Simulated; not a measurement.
# CrSBr (Pmmn): further runs

The runs below take CrSBr through relaxation of cell and atoms, single point, with PBE+D4, PBE, BLYP+D4.

All numbers are computed with an electronic-structure code; they aren't measurements. Logs are shortened: lines on timing, memory, paths and dates and some standing lists are left out, and cuts for length are marked.

### 1 The crystal as given

The structure is orthorhombic, space group Pmmn (No. 59). Conventional cell: a = 3.540 Å, b = 4.755 Å, c = 8.394 Å, α = 90.00°, β = 90.00°, γ = 90.00°. Br (site symmetry mm2) has 2 Cr at 2.51 Å as nearest neighbours. Cr (site symmetry mm2) has 4 S at 2.39 to 2.42 Å and 2 Br at 2.51 Å as nearest neighbours. S (site symmetry mm2) is surrounded by 4 Cr at 2.39 to 2.42 Å.

The cell is a database's computed one.

### 2 Relaxation of cell and atoms, PBE+D4, collinear spin, ferromagnetic start

The input, input.yaml:

```yaml
crystal:
  lattice:
    - [3.54045614, 0.0, 0.0]
    - [0.0, 4.75547185, 0.0]
    - [0.0, 0.0, 8.39404235]
  atoms:
    - { symbol: Br, position: [0.5, 0.5, 0.33404214] }
    - { symbol: Br, position: [0.0, 0.0, 0.66595786] }
    - { symbol: Cr, position: [0.0, 0.5, 0.1212566], spin: 3.0 }
    - { symbol: Cr, position: [0.5, 0.0, 0.8787434], spin: 3.0 }
    - { symbol: S, position: [0.0, 0.0, 0.07049857] }
    - { symbol: S, position: [0.5, 0.5, 0.92950143] }
hamiltonian:
  xc: pbe
  pseudopotentials: { kind: paw }
  dispersion: d4
magnetization:
  spin_polarized: true
kpoints:
  mp_grid: { grid: [6, 5, 3] }
scf:
  occupations: { method: fermi_dirac, width: 0.05 }
output:
  forces: true
  stress: true
  eigenvalues: true
  write_density: true
  write_potential: true
  elf: true
  volumetric_format: npy
relax:
  f_tol: 0.01
  max_steps: 40
  cell: { stress_tol: 0.05 }
```

Potentials or basis: built-in PAW.

The run is started by

```console
$ dft run input.yaml --threads 2 --pin off --max-ram 5632MiB --backend cpu --events-out ev --progress --plain --runs-dir out
```

The program printed:

```text
Warning: RAYON_NUM_THREADS=2 ignored (pool sized by the plan → 2); use --threads N
Engine: dft, x86_64-unknown-linux-gnu
Pseudopotentials: kind: paw
Pseudopotential: Br, paw, valence charge 7, recommended cutoff 420 eV (normal), Br.paw
Pseudopotential: Cr, paw, valence charge 14, recommended cutoff 420 eV (normal), Cr.paw
Pseudopotential: S, paw, valence charge 6, recommended cutoff 420 eV (normal), S.paw
Functional definition: PBE
  parameter kappa = 0.804
  parameter beta = 0.06672455060314922
  exchange = pbe_x(kappa = kappa, mu = beta*pi^2/3)
  correlation = pbe_c(beta = beta)
Crystal: 6 atoms, lattice volume = 141.327 Å³
Basis set: ecut = 420 eV, 2721 PW (Γ), exchange–correlation on 48×64×120 points (8 copies of the dense FFT grid, shifted against one another)
Bands: 36, of which v1, the nominal top of the filled ones, is band 27 counted from 1 (26 counted from 0)
Symmetry: 8 space group operations
Space group: Pmmn (ITA 59), of the structure as read, at distance tolerance 5.2e-5 Å
Magnetic group: BNS 59.405 (UNI 503), of the structure as read, at distance tolerance 5.2e-5 Å
k-points: 24 of 90
Non-local potential: Br, projectors of the file, l = 0: 2, l = 1: 2, l = 2: 2
Non-local potential: Cr, projectors of the file, l = 0: 3, l = 1: 2, l = 2: 3, l = 3: 1
Non-local potential: S, projectors of the file, l = 0: 2, l = 1: 2, l = 2: 2
PAW form: soft (Blöchl's): semilocal exchange-correlation on the pseudo side does not see the compensation charge
PAW one-centre angular grid: Br, 110 points (default); XC on 64 Gauss nodes
PAW one-centre angular grid: Cr, 590 points (default); XC on 64 Gauss nodes
PAW one-centre angular grid: S, 110 points (default); XC on 64 Gauss nodes
Initial density: superposition of atomic densities (chi_scale 0.1, normalization cell, long waves kept (reshape's long-wave potential 0.92 eV rms))
Starting moments: Σ|m| = 6 μB on 2 of 6 sites
Initial wavefunctions: pseudopotential atomic-orbital guess
Functional: x = pbe(κ = 0.804, μ = 0.2195149727645171), c = pbe(β = 0.06672455060314922)
SCF iter   1: F=—  HF=-14139.189093 eV  |F-HF|=—  |Δ(HF+E_count)|=         —  Δρ=4.72e-2 (↑4.72e-2 ↓3.58e-2)  dr2=5.42e1  dr2_m=3.21e-1  M=5.616 μB ∫|m|=6.215 μB  β_m=0.30  ethr=3.10e-3  ⟨swp⟩=10.1  Hψ=8854  notcnv=0
Mixer restart at iter 1: flushing history
preconditioner: auto → Kerker (q_TF=auto, 2.324 Å⁻¹)  [metal: Δε(μ)=0.001 eV  Ē_g=7.823 eV  σ=0.050 eV  W_gap=0.01  n_scr=30 (ndim 8)  ℏωp=19.3 eV  f_vac=0.092  D(μ)=4.36/eV (n_scr^D=38)]
spin=Collinear: Kerker preconditioning applied to the charge; magnetization (m = ρ↑ − ρ↓) channel mixes plain (no charge-response kernel on spin).
SCF iter   2: F=—  HF=-14135.950762 eV  |F-HF|=—  |Δ(HF+E_count)|=    3.24e0  Δρ=2.60e-2 (↑2.60e-2 ↓2.54e-2)  dr2=2.26e1  dr2_m=2.10e-1  M=5.965 μB ∫|m|=6.337 μB  β_m=0.48  ethr=3.10e-3  ⟨swp⟩=2.8  Hψ=3022  notcnv=0  defer=47
SCF iter   3: F=—  HF=-14133.510246 eV  |F-HF|=—  |Δ(HF+E_count)|=    2.44e0  Δρ=1.44e-2 (↑1.44e-2 ↓9.84e-3)  dr2=4.35e0  dr2_m=8.10e-2  M=6.000 μB ∫|m|=6.513 μB  β_m=0.51  ethr=3.10e-3  ⟨swp⟩=3.9  Hψ=3713  notcnv=0  defer=50
SCF iter   4: F=—  HF=-14132.925014 eV  |F-HF|=—  |Δ(HF+E_count)|=   5.85e-1  Δρ=6.36e-3 (↑5.99e-3 ↓6.36e-3)  dr2=1.26e0  dr2_m=5.78e-3  M=6.000 μB ∫|m|=6.579 μB  β_m=0.67  ethr=3.10e-3  ⟨swp⟩=2.4  Hψ=2536  notcnv=0  defer=64
SCF iter   5: F=—  HF=-14132.664326 eV  |F-HF|=—  |Δ(HF+E_count)|=   2.61e-1  Δρ=3.62e-3 (↑3.62e-3 ↓3.47e-3)  dr2=2.65e-1  dr2_m=2.15e-3  M=6.000 μB ∫|m|=6.636 μB  β_m=0.83  ethr=2.34e-3  ⟨swp⟩=3.0  Hψ=2767  notcnv=0  defer=64
SCF iter   6: F=—  HF=-14132.645680 eV  |F-HF|=—  |Δ(HF+E_count)|=         —  Δρ=1.98e-3 (↑1.57e-3 ↓1.98e-3)  dr2=5.23e-2  dr2_m=3.67e-4  M=6.000 μB ∫|m|=6.649 μB  β_m=0.83  ethr=4.91e-4  ⟨swp⟩=2.4  Hψ=2998  notcnv=0  defer=66
Mixer restart at iter 6: flushing history
SCF iter   7: F=—  HF=-14132.655251 eV  |F-HF|=—  |Δ(HF+E_count)|=   9.57e-3  Δρ=1.85e-3 (↑1.85e-3 ↓8.12e-4)  dr2=2.27e-2  dr2_m=7.30e-4  M=6.000 μB ∫|m|=6.631 μB  β_m=0.86  ethr=9.69e-5  ⟨swp⟩=2.5  Hψ=3034  notcnv=0  defer=66
SCF iter   8: F=—  HF=-14132.658797 eV  |F-HF|=—  |Δ(HF+E_count)|=   3.55e-3  Δρ=1.20e-3 (↑1.20e-3 ↓5.98e-4)  dr2=1.69e-2  dr2_m=2.11e-4  M=6.000 μB ∫|m|=6.643 μB  β_m=0.80  ethr=4.20e-5  ⟨swp⟩=2.2  Hψ=3158  notcnv=0  defer=66
SCF iter   9: F=—  HF=-14132.660121 eV  |F-HF|=—  |Δ(HF+E_count)|=   1.32e-3  Δρ=3.99e-4 (↑3.08e-4 ↓3.99e-4)  dr2=3.54e-3  dr2_m=2.40e-5  M=6.000 μB ∫|m|=6.636 μB  β_m=0.90  ethr=3.12e-5  ⟨swp⟩=2.1  Hψ=2669  notcnv=0  defer=66
SCF iter  10: F=—  HF=-14132.659854 eV  |F-HF|=—  |Δ(HF+E_count)|=   2.68e-4  Δρ=3.54e-4 (↑3.54e-4 ↓1.59e-4)  dr2=4.69e-4  dr2_m=1.48e-5  M=6.000 μB ∫|m|=6.641 μB  β_m=0.95  ethr=6.56e-6  ⟨swp⟩=2.0  Hψ=2565  notcnv=0  defer=66
[... 93 lines left out ...]
SCF iter   8: F=—  HF=-14132.711615 eV  |F-HF|=—  |Δ(HF+E_count)|=  4.91e-11  Δρ=3.51e-8 (↑3.29e-8 ↓3.51e-8)  dr2=1.17e-11  dr2_m=6.56e-14  M=6.000 μB ∫|m|=6.565 μB  β_m=0.98  ethr=1.00e-12  ⟨swp⟩=1.7  Hψ=1992  notcnv=0
SCF iter   9: F=-14132.711615 eV  HF=-14132.711615 eV  |F-HF|=1.82e-12  |Δ(HF+E_count)|=  7.28e-12  Δρ=2.90e-8 (↑2.90e-8 ↓2.19e-8)  dr2=4.66e-12  dr2_m=2.65e-14  M=6.000 μB ∫|m|=6.565 μB  ethr=1.00e-12  ⟨swp⟩=5.0  Hψ=7415  notcnv=0
SCF 7 converged in 9 iterations: F = -14132.711615 eV  dr2 = 4.66e-12
relax step   7: F+E_penalty+E_count = -14132.71161535 eV  Δ(F+E_penalty+E_count) = +1.474e-3 eV  max|allowed force component| = 7.366e-4 eV/Å  Δτ_max = 0.0000 Å  P = +0.001 GPa  Ω = 130.973 Å³  stress off target by 4.42e-3 GPa  SCF on the basis re-selected at this cell (its energy is not comparable with the rows above)  (9 SCF iters)
basis re-selected at this cell: Δ(F+E_penalty+E_count) = +1.474e-3 eV, ΔP = -0.000 GPa vs the last step (what re-selecting the basis moved, of the pressure what is left beyond the Pulay correction that the steps carried, after the strain that the cell walked since its last selection, with what the two solves' SCF thresholds leave and, on support functions, any second-order correction that the steps lacked; it is no measure of the basis error at this ecutwfc). The dense FFT grid was sized anew with the basis: this SCF ran on 24×32×54 points, the steps before it on 24×32×60, so part of this shift can come from that change (see relax.cell in the input reference). This SCF's stress stands 4.42e-3 GPa from its target on what of the cell is left free (relax.cell.stress_tol is 5.00e-2 GPa) and its largest allowed force component is 7.37e-4 eV/Å (relax.f_tol is 1.00e-2 eV/Å): within both
SCF converged after 9 iterations
Magnetization: 6.0000 μB (30.0000 up, 24.0000 down)
Absolute magnetization: 6.5627 μB (∫|ρ↑−ρ↓|, with the PAW one-centre terms)
Spin contamination: 0.1073 ħ² per cell (⟨S²⟩ above its minimum at these occupations)
Per-site moments (μB) at R_I (Å): [(0.015861455368022276, 1.0314558048203935), (0.01586145536802227, 1.0314558048203932), (2.672657876205994, 0.9788893879389349), (2.6726578762059954, 0.9788893879389354), (-0.08213780401097613, 0.9788893879389354), (-0.08213780401097628, 0.9788893879389349)]
Free energy (F): -14132.711615 eV
Harris-Foulkes:  -14132.711615 eV  (|F-HF|=1.82e-12)
Internal energy: -14132.711107 eV  (E = F + TS)
E sigma→0 (E₀):  -14132.711361 eV
Entropy (-TS):   -0.000508 eV (-0.085 meV/atom)
Fermi energy:    6.796921 eV
--- Per-component energies (eV) ---
  E_band       = -639.366494
  E_kinetic    = 1165.046307
  E_local      = -6282.791061  (includes V_loc(G=0)·N_el)
  E_nonlocal   = 361.160155
  E_hartree    = 2685.001868
  E_xc         = -1000.888711
  E_vxc        = -736.036375  (∫ρ·V_xc dr)
  E_paw        = -8088.347881  (= ΣΔE_a)
  E_vpaw       = -516.750127  (= ΣTr[D̂ρ^β])
  E_aug_tail   = 0.000724  (compensation charges beyond the density's cutoff)
  E_ewald      = -2969.690142
  E_disp       = -2.202366  (pairwise vdW)
  E_smearing   = -0.000508  (= −TS)
  E_closure    = 0.000000  (closes the sum)
  Σ components = -14132.711615   (vs F -14132.711615, Δ=0.00e0)
--- Forces (eV/Å), atoms counted from 1 ---
  atom   1  Br     0.00000000     0.00000000     0.00073663
  atom   2  Br     0.00000000     0.00000000    -0.00073663
  atom   3  Cr     0.00000000     0.00000000    -0.00022405
  atom   4  Cr     0.00000000     0.00000000     0.00022405
  atom   5  S      0.00000000     0.00000000     0.00011911
  atom   6  S      0.00000000     0.00000000    -0.00011911
  max |Σ_I F_I| component: 2.71e-20 eV/Å
--- Stress (GPa, compression-positive) ---
        0.004416       0.000000       0.000000
        0.000000       0.000567       0.000000
        0.000000       0.000000      -0.001051
  P = ⅓ Tr σ = 0.0013 GPa (0.013 kbar)
--- Band table (eV; the first three rows and the last of 48) ---
  k-point 0 ↑: bands = ["-66.2540", "-66.2525", "-37.6450", "-37.6331", "-37.6146", "-37.6055", "-37.5786", "-37.5730", "-8.6634", "-8.1985", "-7.2760", "-5.5502", "0.9181", "1.4364", "2.0032", "2.7261", "3.3942", "3.4456", "3.6528", "3.7891", "4.2756", "4.8758", "4.8910", "5.1630", "5.3397", "5.4339", "5.6050", "5.8716", "6.3377", "6.3919", "7.1500", "7.1559", "8.3807", "8.5685", "11.3174", "11.5790"]
  k-point 1 ↑: bands = ["-66.2540", "-66.2525", "-37.6449", "-37.6331", "-37.6146", "-37.6055", "-37.5786", "-37.5730", "-8.5732", "-8.3365", "-7.2242", "-5.5498", "0.9218", "1.2463", "2.3191", "2.7364", "3.2869", "3.3732", "3.7914", "3.9297", "4.4256", "4.5251", "4.8759", "5.1901", "5.3394", "5.4337", "5.4719", "5.7346", "6.0786", "6.6313", "7.0391", "7.2796", "8.4479", "8.5649", "11.6282", "12.3545"]
  k-point 2 ↑: bands = ["-66.2538", "-66.2526", "-37.6446", "-37.6353", "-37.6129", "-37.6060", "-37.5781", "-37.5735", "-8.5916", "-8.2191", "-7.1288", "-5.7049", "0.6278", "1.7401", "1.8228", "2.7534", "3.3332", "3.4624", "3.4818", "3.6764", "4.2819", "4.6089", "4.7027", "4.8294", "5.2813", "5.5786", "5.7378", "5.9228", "5.9953", "6.0119", "7.7808", "8.3995", "8.4617", "8.6507", "11.8296", "12.0583"]
  k-point 23 ↓: bands = ["-63.2914", "-63.2914", "-34.7350", "-34.7350", "-34.7108", "-34.7108", "-34.6618", "-34.6618", "-7.9108", "-7.9108", "-6.0079", "-6.0079", "0.7821", "0.7821", "2.2530", "2.2530", "2.9954", "2.9954", "3.5912", "3.5912", "3.8503", "3.8503", "4.7220", "4.7220", "8.0888", "8.0888", "8.6853", "8.6853", "8.8442", "8.8442", "9.8508", "9.8508", "10.1009", "10.1009", "13.2611", "13.2611"]
--- Relaxed structure (6 steps of the walk, 6 accepted, 1 SCFs on fresh bases) ---
  F+E_penalty+E_count = -14132.71161535 eV   max|allowed force component| = 7.366e-4 eV/Å   (the final SCF, on the basis selected at the relaxed cell)
  cell:  # Å, volume = 130.9727 Å³
    - [3.5066597307295497, 0.0, 0.0]
    - [0.0, 4.68538222669081, 0.0]
    - [0.0, 0.0, 7.971535756986212]
  atoms:
    - { symbol: Br, position: [0.5, 0.5, 0.35095438619100283] }
    - { symbol: Br, position: [5.66643660046406e-36, 0.0, 0.6490456138089971] }
    - { symbol: Cr, position: [-1.1332873200928119e-36, 0.5, 0.12731028750577517] }
    - { symbol: Cr, position: [0.5, 0.0, 0.8726897124942247] }
    - { symbol: S, position: [-1.1332873200928119e-36, 0.0, 0.07329691725229709] }
    - { symbol: S, position: [0.5, 0.5, 0.9267030827477029] }
```

It took 68 s on 2 threads of Intel Xeon Platinum 8259CL at 2.50GHz (Skylake/Cascade Lake), shared host; peak memory 0.61 GiB.

What came out:

- Free energy: -14132.7116 eV
- Relaxed volume: 21.83 Å³/atom
- Relaxed cell: a = 3.507 Å, b = 4.685 Å, c = 7.972 Å, α = 90.00°, β = 90.00°, γ = 90.00°
- Space group after relaxing (to 0.05 Å): Pmmn (No. 59)
- Energy gained by relaxing: 8.6 meV/atom
- Ionic steps: 7
- Pressure after relaxing: 0.0 GPa
- Band gap on the k mesh: 0.41 eV, direct
- Net moment: 6.00 μB per cell
- Absolute moment: 6.56 μB per cell
- Site moments: Br +0.02; Cr +2.67; S -0.08 μB

Step by step:
```tsv
step	energy change (eV)	largest force (eV/Å)	volume (Å³)
1	0.0000	0.1449	141.33
2	-0.0401	0.1179	133.30
3	-0.0502	0.0587	132.07
4	-0.0525	0.0210	131.32
5	-0.0530	0.0052	131.08
6	-0.0530	0.0004	130.97
7	-0.0516	0.0007	130.97
```

Final structure:
```
Br Cr S
1.0
     3.50666    0.00000    0.00000
     0.00000    4.68538    0.00000
     0.00000    0.00000    7.97154
Br Cr S
2 2 2
Direct
  0.50000 0.50000 0.35095
  0.00000 0.00000 0.64905
  0.00000 0.50000 0.12731
  0.50000 0.00000 0.87269
  0.00000 0.00000 0.07330
  0.50000 0.50000 0.92670
```

Caveat: odd divisions of the mesh miss points on the zone boundary, where band edges often lie, so the gap on the mesh can be too wide; the plane-wave basis is chosen anew once the cell has moved, so the energies of steps on either side of that aren't comparable; only a ferromagnetic start was run, and an antiferromagnetic order may lie lower in energy.

(Part 1 of 2 ends here.)
